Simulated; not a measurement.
## Energy ranking of MoPd2 structures

The calculation used DFT PBE, scalar-relativistic, plane waves, PAW. All cells share a 420 eV cutoff and Γ-centred k meshes spaced at most 0.3 Å⁻¹ (0.19 for metals, 2π included).

Temperature and zero-point effects are left out. The comparison covers the computed candidates alone. For metals, differences of a few meV/atom aren't resolved. No run is spin-polarised.

```json
{"#": "1", "started from": "database cell", "space group": "Immm (No. 71)", "atoms": "3", "V (Å³/atom)": "15.1", "ΔE (meV/atom)": "0", "gap on mesh (eV)": "0.00"}
{"#": "2", "started from": "sites of a reported TbCd2 cell", "space group": "P6/mmm (No. 191)", "atoms": "3", "V (Å³/atom)": "15.3", "ΔE (meV/atom)": "145", "gap on mesh (eV)": "0.00"}
{"#": "3", "started from": "MoSi2 (C11b) type", "space group": "I4/mmm (No. 139)", "atoms": "3", "V (Å³/atom)": "15.4", "ΔE (meV/atom)": "157", "gap on mesh (eV)": "0.00"}
{"#": "4", "started from": "cubic Laves (C15) type", "space group": "Fd-3m (No. 227)", "atoms": "6", "V (Å³/atom)": "15.7", "ΔE (meV/atom)": "468", "gap on mesh (eV)": "0.00"}
```

The lowest structure: Space group Immm (No. 71), orthorhombic, a = 2.762 Å, b = 3.969 Å, c = 8.272 Å. Mo is coordinated by 2 Mo at 2.76 Å and 10 Pd at 2.77–2.78 Å; around Pd lie 7 Pd at 2.73–2.80 Å and 5 Mo at 2.77–2.78 Å. Its energy against the elements is -0.11 eV/atom. Energies over the elements count from the lowest elemental structures computed at the same level, with no empirical corrections.

```xyz
3
Lattice="-1.3812 1.9846 4.1358 1.3812 -1.9846 4.1358 1.3812 1.9846 -4.1358" Properties=species:S:1:pos:R:3 pbc="T T T"
Mo    0.0000    0.0000    0.0000
Pd    0.0000    0.0000    2.7695
Pd    0.0000    0.0000    5.5020
```

The second: Space group P6/mmm (No. 191), hexagonal, a = 4.458 Å, c = 2.662 Å. Mo has 2 Mo at 2.66 Å and 12 Pd at 2.90 Å; around Pd lie 5 Pd at 2.57–2.66 Å and 6 Mo at 2.90 Å.

Time and hardware: 9 of the runs behind this took 2.9 s to 8.5 min of wall time each (median 56 s), on 1 to 4 threads of various Arm Neoverse and Intel Xeon processors (where recorded). Launch command of the longest: `dft run input.yaml --threads 1 --pin off --max-ram 2560MiB --backend cpu --events-out ev --progress --plain --runs-dir out`. Some hosts were shared with other jobs. The program was a development build.
